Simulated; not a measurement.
Crystal: LaSb.

```xyz
2
Lattice="0.0000 3.2450 3.2450 3.2450 0.0000 3.2450 3.2450 3.2450 0.0000" Properties=species:S:1:pos:R:3 pbc="T T T"
La    0.0000    0.0000    0.0000
Sb    3.2450    3.2450    3.2450
```

```yaml
Program: an electronic-structure code
Task: relaxation of cell and atoms
Functional: r2SCAN
Potentials_or_basis: built-in PAW
Cutoff: "500 eV (not typed: the program's choice for these potentials)"
k_mesh: 7 × 7 × 7
Occupations: fermi-dirac, width 0.05 eV
Spin: no spin polarisation
Hubbard_terms: La f U = 6 eV
```

At the start: volume 34.17 Å³/atom.

Question: Where does the relaxation end?

Answer: It ends after 5 steps and the volume is 35.61 Å³/atom (+4.2 %); space group Fm-3m (No. 225, to 0.05 Å).

The path:
```tsv
step	energy change (eV)	largest force (eV/Å)	volume (Å³)
1	0.0000	0.0000	68.34
2	-0.0090	0.0000	73.53
3	-0.0211	0.0000	71.38
4	-0.0212	0.0000	71.23
5	-0.0215	0.0000	71.23
```

Final structure:
```
La Sb
1.0
     0.00000    3.29008    3.29008
     3.29008    0.00000    3.29008
     3.29008    3.29008    0.00000
La Sb
1 1
Direct
  0.00000 0.00000 0.00000
  0.50000 0.50000 0.50000
```

Caveat: the magnetic or orbital state may not be the lowest; the plane-wave basis is chosen anew once the cell has moved, so the energies of steps on either side of that aren't comparable; U without spin polarisation on a metal has little footing; the PAW data sets come from PBE, with cores solved anew for the run's functional, which leaves a small shift of forces and pressure; the U is typed as a test and isn't derived for this compound.

Cost: the r2SCAN+U cell relaxation behind this (2 atoms in its input) needed 17 s on 2 threads of Arm Neoverse V1, with a peak memory of 0.6 GiB. The command was `dft run input.yaml --threads 2 --pin off --max-ram 5632MiB --backend cpu --events-out ev --progress --plain --runs-dir out`. The host was shared, and the program was a development build.
